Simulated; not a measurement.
**HoTe (Fm-3m): collinear moments without spin–orbit coupling**

Theory: DFT, PBE, all-electron LAPW, scalar-relativistic.

Command: `dft run input.yaml --threads 4 --pin off --max-ram 7168MiB --backend cpu --events-out ev --progress --plain --runs-dir out`

```yaml
crystal:
  lattice:
    - [0.0, 3.045, 3.045]
    - [3.045, 0.0, 3.045]
    - [3.045, 3.045, 0.0]
  atoms:
    - { symbol: Ho, position: [0.0, 0.0, 0.0], spin: 3.3 }
    - { symbol: Te, position: [0.5, 0.5, 0.5] }
magnetization:
  spin_polarized: true
kpoints:
  mp_grid: { grid: [7, 7, 7] }
scf:
  occupations: { method: fermi_dirac, width: 0.025 }
  convergence: { dr2_threshold: 1.0e-09 }
hamiltonian:
  xc: pbe
  pseudopotentials: { kind: all_electron, lapw: { basis_error: 0.00025 } }
output:
  eigenvalues: false
checkpoint:
  write: state
  compress: false
  write_every: 100000
```

The program prints:

```
Warning: where this run starts from atoms, the 4f shell of Ho (site 0, from 0) starts with a moment of 4.00 μB, by Hund's first rule and in the place of the 3.30 μB that the deck gives it, the electrons of either spin spread evenly over its orbitals. The first iterations hold it so, then one of them chooses the order of the orbitals in the run's own bands; that SCF has its whole band count from th …
settings of this run that can trade accuracy for cost: output.eigenvalues: false. Do not mix this run's numbers with those of runs without the same settings; the input reference describes each key
LAPW: plane waves up to 8.151 Å⁻¹, error target 2.5e-4 eV per atom; small_component_spin mean_spin; Te in spheres of 1.475 Å, 24 of its electrons in bands, Dirac shells []; Ho in spheres of 1.570 Å, 37 of its electrons in bands, Dirac shells [] (how accurate: hamiltonian.pseudopotentials.lapw.basis_error, Limitations)
Engine: dft
Pseudopotentials: kind: all_electron
Pseudopotential: Ho, LAPW, valence charge 37, lapw/all_electron/scalar/gaussian/Ho, Koelling and Harmon's equation, gaussian nucleus
Pseudopotential: Te, LAPW, valence charge 24, lapw/all_electron/scalar/gaussian/Te, Koelling and Harmon's equation, gaussian nucleus
Functional definition: PBE
  parameter kappa = 0.804
  parameter beta = 0.06672455060314922
  exchange = pbe_x(kappa = kappa, mu = beta*pi^2/3)
  correlation = pbe_c(beta = beta)
Crystal: 2 atoms, lattice volume = 56.467 Å³
Basis set: ecut = 253.1355468085686 eV, 531 PW (Γ), exchange–correlation at level 2
Bands: 39, of which v1, the nominal top of the filled ones, is band 31 counted from 1 (30 counted from 0)
Symmetry: 48 space group operations
Space group: Fm-3m (ITA 225), of the structure as read, at distance tolerance 3.8e-5 Å
Magnetic group: BNS 225.116 (UNI 1618), of the structure as read, at distance tolerance 3.8e-5 Å
k-points: 20 of 343
Non-local potential: Ho, projectors of the file, none
Non-local potential: Te, projectors of the file, none
Initial density: superposition of atomic densities (chi_scale 0.1, normalization cell, long waves kept (reshape's long-wave potential 0.00 eV rms))
Initial wavefunctions: plane waves of lowest kinetic energy (no species holds an atomic orbital)
Functional: x = pbe(κ = 0.804, μ = 0.2195149727645171), c = pbe(β = 0.06672455060314922)
iter 1 solved again at ethr=1.54e-3 eV; its pass at ethr=1.00e-1 eV (dr2=9.41e-1 eV) is discarded
SCF iter   1: F=—  HF=-528169.112403 eV  |F-HF|=—  |Δ(HF+E_count)|=         —  Δρ=7.24e-3 (↑7.24e-3 ↓5.94e-3)  dr2=8.92e-2  dr2_m=1.04e-2  M=3.651 μB ∫|m|=3.789 μB  β_m=0.30  ethr=1.54e-3  ⟨swp⟩=2.0  Hψ=9457  notcnv=0
preconditioner: auto → Kerker (q_TF=auto, 2.764 Å⁻¹)  [metal: Δε(μ)=0.001 eV  Ē_g=12.261 eV  σ=0.025 eV  W_gap=0.01  n_scr=14 (ndim 8)  ℏωp=24.7 eV  f_vac=0.011  D(μ)=38.03/eV (n_scr^D=1242)]
spin=Collinear: Kerker preconditioning applied to the charge; magnetization (m = ρ↑ − ρ↓) channel mixes plain (no charge-response kernel on spin).
SCF iter   2: F=—  HF=-528168.088287 eV  |F-HF|=—  |Δ(HF+E_count)|=    1.02e0  Δρ=6.78e-3 (↑6.78e-3 ↓4.84e-3)  dr2=1.04e-1  dr2_m=6.04e-3  M=3.620 μB ∫|m|=3.792 μB  β_m=0.43  ethr=1.46e-4  ⟨swp⟩=2.0  Hψ=4921  notcnv=0
SCF iter   3: F=—  HF=-528168.169365 eV  |F-HF|=—  |Δ(HF+E_count)|=   8.11e-2  Δρ=4.99e-3 (↑4.99e-3 ↓3.85e-3)  dr2=6.14e-2  dr2_m=3.38e-3  M=3.591 μB ∫|m|=3.720 μB  β_m=0.14  ethr=1.46e-4  ⟨swp⟩=2.0  Hψ=4638  notcnv=0
SCF iter   4: F=—  HF=-528167.860026 eV  |F-HF|=—  |Δ(HF+E_count)|=   3.09e-1  Δρ=4.05e-3 (↑4.05e-3 ↓3.09e-3)  dr2=4.15e-2  dr2_m=2.22e-3  M=3.554 μB ∫|m|=3.684 μB  β_m=0.39  ethr=1.01e-4  ⟨swp⟩=2.0  Hψ=4735  notcnv=0
SCF iter   5: F=—  HF=-528167.542977 eV  |F-HF|=—  |Δ(HF+E_count)|=   3.17e-1  Δρ=2.21e-3 (↑1.75e-3 ↓2.21e-3)  dr2=4.24e-3  dr2_m=1.54e-3  M=3.325 μB ∫|m|=3.558 μB  β_m=0.63  ethr=6.80e-5  ⟨swp⟩=2.0  Hψ=4801  notcnv=0
SCF iter   6: F=—  HF=-528167.492102 eV  |F-HF|=—  |Δ(HF+E_count)|=         —  Δρ=2.83e-3 (↑2.83e-3 ↓2.47e-3)  dr2=1.72e-2  dr2_m=1.75e-3  M=3.237 μB ∫|m|=3.360 μB  β_m=0.69  ethr=6.96e-6  ⟨swp⟩=3.0  Hψ=5410  notcnv=0
Mixer restart at iter 6: flushing history
SCF iter   7: F=—  HF=-528168.071341 eV  |F-HF|=—  |Δ(HF+E_count)|=         —  Δρ=4.43e-3 (↑2.37e-3 ↓4.43e-3)  dr2=8.65e-3  dr2_m=5.07e-3  M=3.381 μB ∫|m|=3.545 μB  β_m=0.69  ethr=6.96e-6  ⟨swp⟩=3.0  Hψ=5153  notcnv=0
Mixer restart at iter 7: flushing history
SCF iter   8: F=—  HF=-528168.317354 eV  |F-HF|=—  |Δ(HF+E_count)|=         —  Δρ=3.94e-3 (↑2.25e-3 ↓3.94e-3)  dr2=4.76e-2  dr2_m=5.78e-4  M=3.280 μB ∫|m|=3.402 μB  β_m=0.69  ethr=6.96e-6  ⟨swp⟩=3.0  Hψ=5439  notcnv=0
Mixer restart at iter 8: flushing history
SCF iter   9: F=—  HF=-528168.868896 eV  |F-HF|=—  |Δ(HF+E_count)|=   5.52e-1  Δρ=3.45e-3 (↑2.95e-3 ↓3.45e-3)  dr2=4.35e-2  dr2_m=9.48e-5  M=3.282 μB ∫|m|=3.463 μB  β_m=0.45  ethr=6.96e-6  ⟨swp⟩=3.9  Hψ=5806  notcnv=0  recentre
SCF iter  10: F=—  HF=-528168.133405 eV  |F-HF|=—  |Δ(HF+E_count)|=   7.35e-1  Δρ=9.73e-4 (↑6.23e-4 ↓9.73e-4)  dr2=3.31e-3  dr2_m=4.47e-5  M=3.281 μB ∫|m|=3.432 μB  β_m=0.59  ethr=6.96e-6  ⟨swp⟩=3.3  Hψ=5488  notcnv=0
[...]
the basis was enlarged: its passes take 22.9 MiB over the memory plan, 4 of 4 planned eigensolver slots
[...]
SCF 1 converged in 23 iterations: F = -528168.178795 eV  dr2 = 1.42e-12
Symmetry: 12 space group operations
k-points: 44 of 343
[...]
iteration 6: the lowest order of the open f orbitals that was found in this iteration's bands is taken; the next order that was found lies 8 meV over it there
[...]
the basis was enlarged: its passes take 6.6 MiB over the memory plan, 4 of 4 planned eigensolver slots
[...]
Mixer restart at iter 16: flushing history
SCF iter  17: F=—  HF=-528168.227368 eV  |F-HF|=—  |Δ(HF+E_count)|=    1.90e0  Δρ=4.59e-4 (↑3.32e-4 ↓4.59e-4)  dr2=4.71e-4  dr2_m=3.94e-6  M=3.280 μB ∫|m|=3.375 μB  β_m=0.95  ethr=8.20e-5  ⟨swp⟩=2.1  Hψ=10481  notcnv=0
SCF iter  18: F=—  HF=-528168.259360 eV  |F-HF|=—  |Δ(HF+E_count)|=   3.20e-2  Δρ=9.05e-4 (↑6.54e-4 ↓9.05e-4)  dr2=2.71e-3  dr2_m=1.01e-5  M=3.280 μB ∫|m|=3.389 μB  β_m=0.95  ethr=7.72e-7  ⟨swp⟩=3.0  Hψ=11940  notcnv=0
SCF iter  19: F=—  HF=-528168.227698 eV  |F-HF|=—  |Δ(HF+E_count)|=   3.17e-2  Δρ=1.57e-4 (↑1.23e-4 ↓1.57e-4)  dr2=5.92e-5  dr2_m=4.21e-7  M=3.280 μB ∫|m|=3.377 μB  β_m=0.97  ethr=7.72e-7  ⟨swp⟩=3.0  Hψ=11516  notcnv=0
SCF iter  20: F=—  HF=-528168.228815 eV  |F-HF|=—  |Δ(HF+E_count)|=   1.12e-3  Δρ=7.91e-5 (↑5.34e-5 ↓7.91e-5)  dr2=1.62e-5  dr2_m=2.44e-7  M=3.280 μB ∫|m|=3.376 μB  β_m=0.99  ethr=9.70e-8  ⟨swp⟩=3.0  Hψ=10450  notcnv=0
SCF iter  21: F=—  HF=-528168.230169 eV  |F-HF|=—  |Δ(HF+E_count)|=         —  Δρ=3.27e-5 (↑1.73e-5 ↓3.27e-5)  dr2=1.22e-6  dr2_m=9.51e-8  M=3.280 μB ∫|m|=3.373 μB  ethr=2.65e-8  ⟨swp⟩=3.0  Hψ=10991  notcnv=0
Mixer restart at iter 21: flushing history
SCF iter  22: F=—  HF=-528168.239325 eV  |F-HF|=—  |Δ(HF+E_count)|=         —  Δρ=1.88e-5 (↑1.88e-5 ↓1.16e-5)  dr2=9.20e-7  dr2_m=2.44e-8  M=3.280 μB ∫|m|=3.376 μB  β_m=0.99  ethr=3.69e-9  ⟨swp⟩=4.1  Hψ=11642  notcnv=0
SCF iter  23: F=—  HF=-528168.239327 eV  |F-HF|=—  |Δ(HF+E_count)|=   1.35e-6  Δρ=9.19e-6 (↑9.19e-6 ↓5.86e-6)  dr2=2.44e-7  dr2_m=4.09e-9  M=3.280 μB ∫|m|=3.376 μB  β_m=0.99  ethr=1.51e-9  ⟨swp⟩=2.0  Hψ=10088  notcnv=0
SCF iter  24: F=—  HF=-528168.239329 eV  |F-HF|=—  |Δ(HF+E_count)|=   2.65e-6  Δρ=8.27e-6 (↑8.27e-6 ↓7.29e-6)  dr2=3.07e-7  dr2_m=3.25e-10  M=3.280 μB ∫|m|=3.376 μB  β_m=0.72  ethr=4.00e-10  ⟨swp⟩=3.0  Hψ=10689  notcnv=0  recentre
SCF iter  25: F=—  HF=-528168.239327 eV  |F-HF|=—  |Δ(HF+E_count)|=   1.98e-6  Δρ=3.48e-6 (↑3.48e-6 ↓2.62e-6)  dr2=3.19e-8  dr2_m=5.71e-10  M=3.280 μB ∫|m|=3.376 μB  β_m=0.60  ethr=4.00e-10  ⟨swp⟩=3.0  Hψ=10531  notcnv=0
SCF iter  26: F=—  HF=-528168.239327 eV  |F-HF|=—  |Δ(HF+E_count)|=   1.82e-7  Δρ=1.27e-6 (↑1.27e-6 ↓1.10e-6)  dr2=6.18e-9  dr2_m=5.16e-11  M=3.280 μB ∫|m|=3.376 μB  β_m=0.80  ethr=5.23e-11  ⟨swp⟩=3.0  Hψ=10696  notcnv=0
SCF iter  27: F=—  HF=-528168.239328 eV  |F-HF|=—  |Δ(HF+E_count)|=   1.31e-7  Δρ=9.86e-7 (↑9.86e-7 ↓9.50e-7)  dr2=4.69e-9  dr2_m=9.13e-12  M=3.280 μB ∫|m|=3.376 μB  β_m=0.90  ethr=1.01e-11  ⟨swp⟩=3.0  Hψ=10862  notcnv=0
SCF iter  28: F=—  HF=-528168.239328 eV  |F-HF|=—  |Δ(HF+E_count)|=   1.00e-8  Δρ=7.67e-7 (↑7.67e-7 ↓6.22e-7)  dr2=2.36e-9  dr2_m=5.80e-12  M=3.280 μB ∫|m|=3.376 μB  β_m=0.95  ethr=7.69e-12  ⟨swp⟩=2.0  Hψ=10087  notcnv=0
SCF iter  29: F=—  HF=-528168.239328 eV  |F-HF|=—  |Δ(HF+E_count)|=   6.17e-9  Δρ=1.21e-7 (↑9.41e-8 ↓1.21e-7)  dr2=8.26e-12  dr2_m=3.16e-12  M=3.280 μB ∫|m|=3.376 μB  β_m=0.91  ethr=7.51e-12 (applied; sched 3.88e-12)  ⟨swp⟩=2.1  Hψ=10094  notcnv=0
SCF iter  30: F=—  HF=-528168.239328 eV  |F-HF|=—  |Δ(HF+E_count)|=  4.66e-10  Δρ=8.47e-8 (↑5.23e-8 ↓8.47e-8)  dr2=1.55e-11  dr2_m=6.17e-13  M=3.280 μB ∫|m|=3.376 μB  β_m=0.96  ethr=7.45e-12 (applied; sched 1.00e-12)  ⟨swp⟩=2.0  Hψ=10087  notcnv=0
SCF iter  31: F=-528168.239328 eV  HF=-528168.239328 eV  |F-HF|=3.49e-10  |Δ(HF+E_count)|=  9.31e-10  Δρ=1.36e-7 (↑3.22e-8 ↓1.36e-7)  dr2=3.14e-11  dr2_m=1.53e-12  M=3.280 μB ∫|m|=3.376 μB  ethr=7.45e-12 (applied; sched 1.00e-12)  ⟨swp⟩=2.0  Hψ=10087  notcnv=0
SCF 2 converged in 31 iterations: F = -528168.239328 eV  dr2 = 3.14e-11
SCF converged after 31 iterations
Magnetization: 3.2798 μB (32.1399 up, 28.8601 down)
Absolute magnetization: 3.3763 μB (∫|ρ↑−ρ↓|)
Spin contamination: 0.0394 ħ² per cell (⟨S²⟩ above its minimum at these occupations)
Per-site moments (μB) at R_I (Å): [(3.3188666240775397, 1.5700143576685672), (-0.015426537580069066, 1.474985596957397)]
Free energy (F): -528168.239328 eV
Harris-Foulkes:  -528168.239328 eV  (|F-HF|=3.49e-10)
Internal energy: -528168.231479 eV  (E = F + TS)
E sigma→0 (E₀):  -528168.235403 eV
Entropy (-TS):   -0.007849 eV (-3.924 meV/atom)
Fermi energy:    15.564047 eV
--- Per-component energies (eV) ---
  E_band       = -4071.410485
  E_kinetic    = 571521.497275
  E_xc         = -12183.226215
  E_electrostatic = -1087506.502538  (all electrons and nuclei)
  E_smearing   = -0.007849  (= −TS)
  E_closure    = 0.000000  (closes the sum)
  E_atoms      = -528157.155994  (free atoms, spherical and without spin; not in F)
  Σ components = -528168.239328   (vs F -528168.239328, Δ=0.00e0)
  Basis errors (estimates in eV, not in F): energy 9.9e-5 per atom: plane waves 8.6e-5 (4.7e-5 summed), levels above the bands 4.5e-107, relativity 6.9e-8, radial functions 1.2e-5, core shells 3.4e-8; eigenvalues (radial functions only) 3.6e-7; not estimated: angular momenta, meshes, grids; target (lapw.basis_error) 2.5e-4; muffin-tin radii Te 1.475 Å, Ho 1.570 Å
settings of this run that can trade accuracy for cost: output.eigenvalues: false. Do not mix this run's numbers with those of runs without the same settings; the input reference describes each key
```

Site moments (μB): Ho1 3.32, Te2 -0.02. Cell moment 3.28 μB.

The magnetic group in the log treats spin as a scalar label, without spin–orbit coupling.

The program warned that a lower magnetic state may exist. Without U a semilocal functional puts the f levels too near the Fermi level, which can change moments and the order of magnetic states; site and cell moments are spin moments. With open f shells a run can end in a state that isn't the lowest. The state reached may lie above the lowest one, so it isn't offered as the ground state. These are results for the start and cell typed. The real compound can order otherwise, in a larger cell, or not at all, since semilocal functionals at zero temperature often overstate magnetism.

It took 51 s on 4 threads of Arm Neoverse V2 (shared host), peak memory 0.69 GiB.
